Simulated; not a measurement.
**Ca₃PbO: strain energy, fitted**

Ca₃PbO, Pm-3m, a = 4.799 Å. The structure is a COD entry; whether it is the stable form wasn't checked. The program: PBEsol, PAW, 420 eV, Γ-centred 8×8×8 mesh on 5 atoms, Gaussian smearing 0.10 eV; no spin polarisation. Series: uniaxial strain along a, with b, c and atoms relaxed; x is the strain in per cent. y is the free energy over the unstrained cell, V0 = 22.111 Å³/atom.

```
x (%) y (meV/atom)
 -3.0             ?
 -2.0          2.95
 -1.0          0.72
  0.0          0.00
  1.0          0.67
  2.0          2.62
  3.0          5.73
```

Q: Fit y = c2 x² + c3 x³ to the other rows, turn c2 into a modulus, and predict the missing energy.

A: Least squares on the rows shown. y = 0.6969 x² − 0.02016 x³. In eV per unit strain² c2 is 6.969; this is Young's modulus along the axis (E = ½ Y V0 ε²): 2 × 6.969 × 160.2 / (22.111) = 101 GPa. At x = -3.0 the fit asked for gives 6.82 meV/atom. The run gave 6.81 meV/atom, so the fit is 0.01 meV/atom too high, a small miss on the scale of the series.

Spin–orbit coupling is left out, which can shift energies with elements as heavy as these.

Wall-clock times with 5 atoms in the input, where recorded: PBEsol single point, 7.7 s; PBEsol cell relaxation (6 runs), 48 to 65 s each. They ran on one thread of Arm Neoverse V1. The times give a sense of scale, and aren't a controlled comparison. The hosts were shared, and the program was a development build.
